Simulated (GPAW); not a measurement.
# CdS (Greenockite) (P6_3mc) in GPAW: further runs, part 2 of 2

GPAW 26.7.0. Earlier steps stand in the parts before.

## (3) Relaxation of cell and atoms, RPBE, target pressure 1 GPa, at which the enthalpy is minimised

run.py reads:

```python
from ase.filters import FrechetCellFilter
from ase.io import read, write
from ase.optimize import FIRE
from ase.units import GPa
from gpaw import GPAW, PW

atoms = read('CdS.cif')

calc = GPAW(mode=PW(600),
            xc='RPBE',
            kpts={'size': (5, 5, 3), 'gamma': True},
            occupations={'name': 'fermi-dirac', 'width': 0.05},
            nbands=31,
            convergence={'density': 1e-06, 'energy': 1e-06, 'eigenstates': 1e-10},
            maxiter=150,
            txt='gpaw.txt')
atoms.calc = calc
opt = FIRE(FrechetCellFilter(atoms, scalar_pressure=1 * GPa), trajectory='relax.traj', logfile='-')
done = opt.run(fmax=0.01, steps=60)
calc.write('gs.gpw')
write('result.traj', atoms)
print('Converged:', done)
print('Cell:', atoms.cell.cellpar().round(4))
print('Volume:', round(atoms.get_volume(), 4))
print(atoms.get_scaled_positions().round(5))
```

CdS.cif reads:

```cif
data_CdS
_cell_length_a 4.15000000
_cell_length_b 4.15000000
_cell_length_c 6.73700000
_cell_angle_alpha 90.00000000
_cell_angle_beta 90.00000000
_cell_angle_gamma 120.00000000
_space_group_name_H-M_alt 'P6_3mc'
_space_group_name_Hall 'P 6c -2c'
_space_group_IT_number 186
loop_
_space_group_symop_operation_xyz
'x,y,z'
'x-y,x,z+1/2'
'-y,x-y,z'
'-x,-y,z+1/2'
'-x+y,-x,z'
'y,-x+y,z+1/2'
'y,x,z+1/2'
'x,x-y,z'
'x-y,-y,z+1/2'
'-y,-x,z'
'-x,-x+y,z+1/2'
'-x+y,y,z'
loop_
_atom_site_label
_atom_site_type_symbol
_atom_site_symmetry_multiplicity
_atom_site_Wyckoff_symbol
_atom_site_fract_x
_atom_site_fract_y
_atom_site_fract_z
_atom_site_occupancy
Cd1 Cd 2 b 0.6666666667 0.3333333333 0.5000000000 1
S1 S 2 b 0.6666666667 0.3333333333 0.8750000000 1
```

Potentials or basis: the program's PAW data sets (release 1.2.1) made for this functional, pw.

Command:

```bash
> OMP_NUM_THREADS=1 python run.py
```

gpaw.txt:

```text
__  _  _
 | _ |_)|_||  |
 |__||  | ||/\| - 26.7.0

Input parameters:
  mode=PW(ecut=600.0),
  convergence={'density': 1e-06, 'energy': 1e-06, 'eigenstates': 1e-10},
  kpts=MonkhorstPack(size=(5, 5, 3), gamma=True),
  maxiter=150,
  nbands=31,
  occupations=Occupations(name='fermi-dirac', width=0.05),
  xc=XC(name='RPBE')

Diagonalizing LCAO Hamiltonian
Converting LCAO to pw mode

            S

            Cd
        S

        Cd

Atoms  # Å, Bohr magnetons
|   | symbol |        x |        y |        z |    initial magnetic moments |
|---|--------|----------|----------|----------|-----------------------------|
| 0 |     Cd | 2.075000 | 1.198002 | 3.368500 | ( 0.0000,  0.0000,  0.0000) |
[... 2657 lines left out ...]
| 1 |     Cd | 0.000000 | 2.440173 | -0.007064 | ( 0.0000,  0.0000,  0.0000) |
| 2 |      S | 2.113252 | 1.220086 |  6.025510 | ( 0.0000,  0.0000,  0.0000) |
| 3 |      S | 0.000000 | 2.440173 |  2.586385 | ( 0.0000,  0.0000,  0.0000) |

Unit cell  # Å
| periodic |         x |         y |        z |  lengths |     angles |
|----------|-----------|-----------|----------|----------|------------|
|      yes |  4.226503 | -0.000000 | 0.000000 | 4.226503 |  90.000000 |
|      yes | -2.113252 |  3.660259 | 0.000000 | 4.226503 |  90.000000 |
|      yes | -0.000000 |  0.000000 | 6.878242 | 6.878242 | 120.000000 |

Number of symmetries: 6
Symmetry operations  # r_c * U_cc + t_c -> r_c
|   | kind |            matrix            |
|---|------|------------------------------|
| 0 |  σ   |  1, 1, 0,  0,-1, 0,  0, 0, 1 |
| 1 |  E   |  1, 0, 0,  0, 1, 0,  0, 0, 1 |
| 2 |  C3  |  0, 1, 0, -1,-1, 0,  0, 0, 1 |
| 3 |  σ   |  0,-1, 0, -1, 0, 0,  0, 0, 1 |
| 4 |  σ   | -1, 0, 0,  1, 1, 0,  0, 0, 1 |
| 5 |  C3  | -1,-1, 0,  1, 0, 0,  0, 0, 1 |
[... 1156 lines left out ...]
Stress tensor  # eV/Ang^3
|         x |         y |         z |
|-----------|-----------|-----------|
| -0.005558 |  0.000000 |  0.000000 |
|  0.000000 | -0.005558 | -0.000000 |
| -0.000000 | -0.000000 | -0.005452 |

Forces  # eV/Ang
|       x |        y |        z |
|---------|----------|----------|
| 0.00000 |  0.00000 |  0.00119 |  # Cd   0
| 0.00000 | -0.00000 |  0.00118 |  # Cd   1
| 0.00000 |  0.00000 | -0.00127 |  # S    2
| 0.00000 | -0.00000 | -0.00128 |  # S    3

Interpolating wave functions to new cell
[... 473 lines left out ...]
Forces  # eV/Ang
|        x |        y |        z |
|----------|----------|----------|
|  0.00000 |  0.00000 | -0.00651 |  # Cd   0
| -0.00000 | -0.00000 | -0.00653 |  # Cd   1
|  0.00000 |  0.00000 |  0.00643 |  # S    2
|  0.00000 |  0.00000 |  0.00647 |  # S    3

# Writing to gs.gpw (mode='')
```

stdout:

```text
Step          Energy          fmax
FIRE:    0      -10.722141        0.542567
FIRE:    1      -10.729055        0.498223
FIRE:    2      -10.740911        0.415233
FIRE:    3      -10.754333        0.303524
FIRE:    4      -10.765671        0.175219
FIRE:    5      -10.772094        0.065207
[... 10 lines left out ...]
FIRE:   16      -10.773105        0.010051
FIRE:   17      -10.773100        0.007714
Converged: True
Cell: [  4.2197   4.2197   6.8618  90.      90.     120.    ]
Volume: 105.8111
[[0.66667 0.33333 0.49929]
 [0.33333 0.66667 0.99929]
 [0.66667 0.33333 0.87571]
 [0.33333 0.66667 0.37571]]
```

Results:

```
Free energy                                            : -11.4335 eV
Relaxed volume                                         : 26.45 Å³/atom
Relaxed cell                                           : a = 4.220 Å, b = 4.220 Å, c = 6.862 Å, α = 90.00°, β = 90.00°, γ = 120.00°
Space group after relaxing (to 0.05 Å)                 : P6_3mc (No. 186)
Energy change on relaxing (the enthalpy is what falls) : -21.1 meV/atom
Ionic steps                                            : 18
Pressure after relaxing                                : 1.0 GPa
Largest force after relaxing                           : 0.007 eV/Å
Band gap on the k mesh                                 : 1.24 eV, direct
```

Forces in eV/Å, atoms in the order of the input:
```
Cd   0.000  0.000 -0.007
Cd   0.000  0.000 -0.007
S    0.000  0.000  0.006
S    0.000  0.000  0.006
```

Step by step:
```tsv
step	energy change (eV)	largest force (eV/Å)	pressure (GPa)	volume (Å³)
1	0.0000	0.0670	4.05	100.48
2	-0.0092	0.0575	3.82	100.84
3	-0.0254	0.0408	3.37	101.54
4	-0.0450	0.0203	2.78	102.54
5	-0.0640	0.0003	2.08	103.76
6	-0.0790	0.0156	1.35	105.14
7	-0.0882	0.0220	0.64	106.58
8	-0.0882	0.0215	0.65	106.57
9	-0.0881	0.0205	0.66	106.54
10	-0.0880	0.0190	0.68	106.51
11	-0.0878	0.0169	0.70	106.46
12	-0.0875	0.0146	0.73	106.41
13	-0.0872	0.0118	0.76	106.34
14	-0.0869	0.0088	0.79	106.27
15	-0.0864	0.0053	0.83	106.18
16	-0.0858	0.0013	0.88	106.08
17	-0.0851	0.0030	0.95	105.95
18	-0.0842	0.0065	1.01	105.81
```

Final structure:
```yaml
crystal:
  lattice:
    - [4.21969, 0.00000, 0.00000]
    - [-2.10985, 3.65436, 0.00000]
    - [0.00000, 0.00000, 6.86181]
  atoms:
    - { symbol: Cd, position: [0.66667, 0.33333, 0.49929] }
    - { symbol: Cd, position: [0.33333, 0.66667, 0.99929] }
    - { symbol: S, position: [0.66667, 0.33333, 0.87571] }
    - { symbol: S, position: [0.33333, 0.66667, 0.37571] }
```

Levels at points of the mesh, in eV from the valence-band top:
```tsv
k point	band 15	band 16	band 17	band 18	band 19	band 20	band 21	band 22
(0.00, 0.00, 0.00)	-0.68	-0.03	0.00	0.00	1.24	2.83	6.53	6.53
```

Caveat: the real-space grid changes only in steps as the cell moves. RPBE gaps usually lie below the measured ones, often by a third to a half.

## (4) Single point, PBE

run.py reads:

```python
from ase.dft.bandgap import bandgap
from ase.io import read, write
from ase.units import GPa
from gpaw import GPAW, PW

atoms = read('POSCAR')

calc = GPAW(mode=PW(500),
            xc='PBE',
            kpts={'size': (5, 5, 3), 'gamma': True},
            occupations={'name': 'fermi-dirac', 'width': 0.05},
            nbands=31,
            convergence={'density': 1e-05, 'energy': 1e-05},
            maxiter=80,
            txt='gpaw.txt')
atoms.calc = calc
energy = atoms.get_potential_energy()
forces = atoms.get_forces()
stress = atoms.get_stress()
calc.write('gs.gpw')
write('result.traj', atoms)
print(f'Energy: {energy:.6f} eV')
print('Forces (eV/A):')
print(forces.round(4))
print('Stress (GPa):', (stress / GPa).round(3))
print('Fermi level:', round(calc.get_fermi_level(), 4), 'eV')
print(f'Gap: {bandgap(calc)[0]:.4f} eV, direct: {bandgap(calc, direct=True)[0]:.4f} eV')
```

POSCAR reads:

```
CdS
1.0
    4.1500000000      0.0000000000      0.0000000000
   -2.0750000000      3.5940054257      0.0000000000
    0.0000000000      0.0000000000      6.7370000000
Cd S
2 2
Direct
    0.6666666667      0.3333333333      0.5000000000
    0.3333333333      0.6666666667      0.0000000000
    0.6666666667      0.3333333333      0.8750000000
    0.3333333333      0.6666666667      0.3750000000
```

Potentials or basis: GPAW PAW data sets (gpaw-data 1.2.1), pw.

Command:

```bash
> OMP_NUM_THREADS=1 python run.py
```

gpaw.txt:

```text
__  _  _
 | _ |_)|_||  |
 |__||  | ||/\| - 26.7.0

Input parameters:
  mode=PW(ecut=500.0),
  convergence={'density': 1e-05, 'energy': 1e-05},
  kpts=MonkhorstPack(size=(5, 5, 3), gamma=True),
  maxiter=80,
  nbands=31,
  occupations=Occupations(name='fermi-dirac', width=0.05),
  xc=XC(name='PBE')

Diagonalizing LCAO Hamiltonian
Converting LCAO to pw mode

            S

            Cd
        S

        Cd

Atoms  # Å, Bohr magnetons
|   | symbol |         x |        y |        z |    initial magnetic moments |
|---|--------|-----------|----------|----------|-----------------------------|
| 0 |     Cd |  2.075000 | 1.198002 | 3.368500 | ( 0.0000,  0.0000,  0.0000) |
| 1 |     Cd | -0.000000 | 2.396004 | 0.000000 | ( 0.0000,  0.0000,  0.0000) |
| 2 |      S |  2.075000 | 1.198002 | 5.894875 | ( 0.0000,  0.0000,  0.0000) |
| 3 |      S | -0.000000 | 2.396004 | 2.526375 | ( 0.0000,  0.0000,  0.0000) |

Unit cell  # Å
| periodic |         x |        y |        z |  lengths |     angles |
|----------|-----------|----------|----------|----------|------------|
|      yes |  4.150000 | 0.000000 | 0.000000 | 4.150000 |  90.000000 |
|      yes | -2.075000 | 3.594005 | 0.000000 | 4.150000 |  90.000000 |
|      yes |  0.000000 | 0.000000 | 6.737000 | 6.737000 | 120.000000 |

Number of symmetries: 6
Symmetry operations  # r_c * U_cc + t_c -> r_c
|   | kind |            matrix            |
|---|------|------------------------------|
| 0 |  σ   |  1, 1, 0,  0,-1, 0,  0, 0, 1 |
| 1 |  E   |  1, 0, 0,  0, 1, 0,  0, 0, 1 |
| 2 |  C3  |  0, 1, 0, -1,-1, 0,  0, 0, 1 |
| 3 |  σ   |  0,-1, 0, -1, 0, 0,  0, 0, 1 |
| 4 |  σ   | -1, 0, 0,  1, 1, 0,  0, 0, 1 |
| 5 |  C3  | -1,-1, 0,  1, 0, 0,  0, 0, 1 |

BZ-sampling:
  Number of BZ points: 75
  Number of IBZ points: 12

  Monkhorst-Pack size: [5, 5, 3]
  Monkhorst-Pack shift: [0, 0, 0]

K-points  # in reciprocal-cell coordinates
|     |                                coordinates |     weight |
|-----|--------------------------------------------|------------|
|   0 | (  0.00000000,   0.00000000,   0.00000000) | 0.01333333 |
|   1 | (  0.00000000,   0.00000000,   0.33333333) | 0.02666667 |
|   2 | (  0.20000000,   0.00000000,  -0.33333333) | 0.08000000 |
|   3 | (  0.20000000,   0.00000000,   0.00000000) | 0.08000000 |
|   4 | (  0.20000000,   0.00000000,   0.33333333) | 0.08000000 |
|   5 | (  0.40000000,  -0.20000000,   0.00000000) | 0.08000000 |
|   6 | (  0.40000000,  -0.20000000,   0.33333333) | 0.16000000 |
|   7 | (  0.40000000,   0.00000000,  -0.33333333) | 0.08000000 |
|   8 | (  0.40000000,   0.00000000,   0.00000000) | 0.08000000 |
|   9 | (  0.40000000,   0.00000000,   0.33333333) | 0.08000000 |
| ... |                                            |            |
|  11 | (  0.40000000,   0.40000000,   0.33333333) | 0.16000000 |

Plane wave coefficients: 2575
Cutoff: 500.0 eV

Spin-components: 1 (collinear spins)
Bands:           31
Projectors:      22
Spin-degeneracy: 2
Datatype:        complex128

Parallelization:
  kpt:    1
  domain: 1
  band:   1

Density:
  Valence electrons: 36.0
  Components: 1
  Grid points: [24 24 35]
  Charge: 0.0  # |e|

Potential:
  Grid points: [24 24 35]

species:
  Cd:
    name:    Cadmium
    Z:       48.0
    valence: 12
    core:    36
    charge:  0.0  # [|e|]
    compensation charges:
      type: gauss
      rc: 0.38  # [Å]
      lmax: 2
    cutoffs:
      filter: 2.12  # [Å]
      core: 2.62  # [Å]
    projectors
    | kind |    occ | energy [eV] | rcut [Å] |
    |------|--------|-------------|----------|
    |   5s |  2.000 |      -5.655 |    1.191 |
    |   5p |  0.000 |      -1.186 |    1.228 |
    |   4d | 10.000 |     -11.739 |    1.164 |
    |    s |        |      21.556 |    1.191 |
    |    p |        |      26.026 |    1.228 |
    |    d |        |      15.473 |    1.164 |

    Using partial waves for Cd as LCAO basis

  S:
    name:    Sulfur
    Z:       16.0
    valence: 6
    core:    10
    charge:  0.0  # [|e|]
    compensation charges:
      type: gauss
      rc: 0.24  # [Å]
      lmax: 2
    cutoffs:
      filter: 1.77  # [Å]
      core: 1.66  # [Å]
    projectors
    | kind |    occ | energy [eV] | rcut [Å] |
    |------|--------|-------------|----------|
    |   3s |  2.000 |     -17.254 |    0.974 |
    |   3p |  4.000 |      -7.008 |    0.979 |
    |    s |        |       9.957 |    0.974 |
    |    p |        |      20.203 |    0.979 |
    |    d |        |       0.000 |    0.900 |

    Using partial waves for S as LCAO basis

Reference energy: -326061.476468  # eV

eigensolver:
  PPCG
  Converge bands: occupied
  niter=2

density mixing:
  MSR1-Mixer
  Pratt-step length: 0.05
  Maximum mixing coefficient: 0.75
  Old densities: 10
  SVD Regularization: 0.005
  Good broyden scale: 1.0
  Trust region scale: 1.0
  Backstep threshold: 4.0
  History deletion threshold: 6.0
  Fourier metric: weight=20.0, sigma=0.015

occupation numbers:
  Fermi-Dirac:
    width: 0.0500  # eV

poisson solver:
  ecut: 4000.0  # eV

xc functional:
  name: PBE with 2 nearest neighbor stencil

convergence criteria:
- Maximum integral of absolute [dens]ity change: 1e-05 electrons / valence electron
- Maximum [total energy] change in last 3 cyles: 1e-05 eV / valence electron
- Maximum integral of absolute [eigenst]ate change: 4e-08 eV^2 / valence electron
maximum number of iterations: 80

SCF iterations
|iter     | |      energy | eigst |  dens |
|---------|-|-------------|-------|-------|
|iter:   1| |  -13.672562 | -0.46 |       |
|iter:   2| |  -13.445526 | -2.15 | -1.12 |
|iter:   3| |  -12.652464 | -1.37 | -1.16 |
|iter:   4| |  -12.648589 | -3.25 | -1.73 |
|iter:   5| |  -12.647827 | -3.65 | -2.16 |
|iter:   6| |  -12.647920 | -5.00 | -2.89 |
|iter:   7| |  -12.647932c| -6.04 | -3.48 |
|iter:   8| |  -12.647932c| -6.86 | -3.83 |
|iter:   9| |  -12.647932c| -7.57c| -4.84 |
|iter:  10| |  -12.647932c| -7.98c| -5.26c|

Converged in 10 steps
Energy contributions relative to reference atoms: (reference = -326061.476468)

Energy contributions:
  Kinetic:          37.118147
  Coulomb:         -33.558254
  Zero:              0.246988
  External:          0.000000
  Xc:              -16.454812
  Entropy:          -0.000000
  Spinorbit:         0.000000
  ----------------------------
  Free energy:     -12.647932
  Extrapolated:    -12.647932

dipole moment: (0.000004, -0.000024, -18.973348)  # |e|*Ang

Fermi level: 4.079
Eigenvalues  # (at kpt = [0.000, 0.000, 0.000])
| band index |      eig [eV] | occ [0-2] |
|------------|---------------|-----------|
|          0 |        -8.845 |     2.000 |
|        ... |               |           |
|         10 |        -3.654 |     2.000 |
|         11 |        -3.319 |     2.000 |
|         12 |        -0.880 |     2.000 |
|         13 |         2.702 |     2.000 |
|         14 |         2.702 |     2.000 |
|         15 |         3.423 |     2.000 |
[... 8 lines left out ...]
|         24 |        10.995 |     0.000 |
|         25 |        11.133 |     0.000 |
|        ... |               |           |
|         30 |        14.976 |     0.000 |

Gap: 1.177 eV
Transition (v -> c):
  (s=0, k=0, n=17, [0.00, 0.00, 0.00]) -> (s=0, k=0, n=18, [0.00, 0.00, 0.00])
No difference between direct/indirect transitions

Forces  # eV/Ang
|        x |       y |        z |
|----------|---------|----------|
|  0.00000 | 0.00000 | -0.06409 |  # Cd   0
| -0.00000 | 0.00000 | -0.06435 |  # Cd   1
|  0.00000 | 0.00000 |  0.06411 |  # S    2
| -0.00000 | 0.00000 |  0.06427 |  # S    3

Stress tensor  # eV/Ang^3
|         x |         y |         z |
|-----------|-----------|-----------|
| -0.008576 |  0.000000 |  0.000000 |
|  0.000000 | -0.008576 |  0.000000 |
|  0.000000 |  0.000000 | -0.012281 |

# Writing to gs.gpw (mode='')
```

Hardware: 1 thread of Intel Xeon Platinum 8488C (Sapphire Rapids), shared host.

What came out:

| Quantity | Value |
| --- | --- |
| Free energy | -12.6479 eV |
| Pressure | 1.6 GPa |
| Largest force | 0.064 eV/Å |
| Band gap on the k mesh | 1.18 eV, direct |

Forces in eV/Å, atoms in the order of the input:
```
Cd   0.000  0.000 -0.064
Cd   0.000  0.000 -0.064
S    0.000  0.000  0.064
S    0.000  0.000  0.064
```

Stress tensor (GPa, compression positive):
```
1.37 0.00 0.00
0.00 1.37 0.00
0.00 0.00 1.97
```

Caveat: the cutoff is short for stress and forces, so pressures can be off by a GPa or more.

## (5) Overview

| task | level | potentials or basis | cell | cutoff (eV) | maxiter | optimizer | fmax | max steps | target pressure | other keys | gap on the mesh (eV) | pressure (GPa) | largest force (eV/Å) |
| --- | --- | --- | --- | --- | --- | --- | --- | --- | --- | --- | --- | --- | --- |
| relaxation of cell and atoms | AM05 | PAW data sets generated in the run's folder for this functional, pw | relaxed | 600 | 150 | FIRE | 0.02 eV/Å | 100 | - | - | 1.19 | 0.1 | 0.02 |
| relaxation of cell and atoms | RPBE | the program's PAW data sets (release 1.2.1) made for this functional, pw | relaxed to 1 GPa | 600 | 150 | FIRE | 0.01 eV/Å | 60 | 1 GPa | - | 1.24 | 1.0 | 0.01 |
| single point | PBE | GPAW PAW data sets (gpaw-data 1.2.1), pw | as given | 500 | 80 | - | - | - | - | several, not listed | 1.18 | 1.6 | 0.06 |

Alike in all rows: no spin polarisation; k mesh 5 × 5 × 3; smearing fermi-dirac 0.05 eV.

Caveats: the real-space grid changes only in steps as the cell moves (some runs); the cutoff is short for stress and forces, so pressures can be off by a GPa or more (some runs).

Absolute energies hang on the potentials; compare differences alone.
